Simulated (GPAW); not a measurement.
The system is NbC (Niobocarbide).

```
Nb C
1.0
     0.00000    2.23455    2.23455
     2.23455    0.00000    2.23455
     2.23455    2.23455    0.00000
Nb C
1 1
Direct
  0.00000 0.00000 0.00000
  0.50000 0.50000 0.50000
```

```yaml
Program: GPAW 26.7.0
Task: relaxation of cell and atoms
Functional: BLYP
Potentials_or_basis: PAW data sets generated in the run's folder for this functional
Cutoff: 800 eV
Basis: pw
k_mesh: 10 × 10 × 10
Occupations: fermi-dirac, width 0.05 eV
Spin: no spin polarisation
```

At the start: pressure 10.9 GPa; volume 11.16 Å³/atom.

Q: Where does the relaxation end?

A: Over 3 steps the energy falls by 14.4 meV/atom and the volume is 11.57 Å³/atom (+3.7 %); space group Fm-3m (No. 225, to 0.05 Å).

Step by step:
```tsv
step	energy change (eV)	largest force (eV/Å)	pressure (GPa)	volume (Å³)
1	0.0000	0.0000	10.94	22.32
2	-0.0197	0.0000	5.88	22.68
3	-0.0288	0.0000	0.23	23.13
```

Final structure:
```
Nb C
1.0
     0.00000    2.26151    2.26151
     2.26151    0.00000    2.26151
     2.26151    2.26151    0.00000
Nb C
1 1
Direct
  0.00000 0.00000 0.00000
  0.50000 0.50000 0.50000
```

Caveat: the real-space grid changes only in steps as the cell moves.

Run time: the BLYP cell relaxation behind this (2 atoms in its input) took 64 s (wall time) on one thread of Arm Neoverse V1. The host was shared, so the time is rough.
